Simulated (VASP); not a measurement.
Here is a VASP 6.6.1 calculation.

Contents of INCAR:

```
SYSTEM = BaMg2Sb2
PREC = Accurate ; ENCUT = 520
EDIFF = 1E-7 ; ISMEAR = -1
SIGMA = 0.05 ; LREAL = .False.
LASPH = .True. ; NELM = 100
ALGO = Normal ; ISIF = 2
LWAVE = .False. ; LCHARG = .False.
GGA = PE ; NBANDS = 20
```

KPOINTS

```
regular mesh
0
Gamma
  7 7 4
  0 0 0
```

The input POSCAR:

```
BaMg2Sb2
1.0
    4.7700000000      0.0000000000      0.0000000000
   -2.3850000000      4.1309411761      0.0000000000
    0.0000000000      0.0000000000      8.1000000000
Ba Sb Mg
1 2 2
Direct
   -0.0063620000     -0.0141100000      0.0030710000
    0.6639880000      0.3367460000      0.7312520000
    0.3399810000      0.6653970000      0.2714880000
    0.6851450000      0.3565780000      0.3670290000
    0.3244390000      0.6620420000      0.6258580000
```

Potentials or basis: VASP PAW PBE potentials, release 64 (Ba_sv, Sb, Mg).

Command:

```console
$ cat potpaw_PBE.64/Ba_sv/POTCAR potpaw_PBE.64/Sb/POTCAR potpaw_PBE.64/Mg/POTCAR > POTCAR
$ mpirun -np 1 vasp_std > vasp.out
```

Q: Predict the pressure.

A: 1.5 GPa.

Q: Predict the largest force.

A: 0.522 eV/Å.

Q: Predict the band gap on the k mesh.

A: 0.72 eV, indirect (least direct gap 1.44 eV).

Forces on the atoms (eV/Å):
```
Ba   0.015  0.169 -0.180
Sb   0.002 -0.181  0.023
Sb  -0.063  0.271 -0.251
Mg  -0.023 -0.394  0.342
Mg   0.068  0.135  0.066
```

Caveat: spin-orbit coupling is left out, which moves the levels of the heavy elements; an odd mesh through Γ misses points on the zone boundary, where band edges often lie.

Timing: the PBE single point behind this (5 atoms in its input) took 4.6 min of wall time on one MPI rank of Intel Xeon Platinum 8259CL (Skylake/Cascade Lake). The host was shared, so the time is rough.
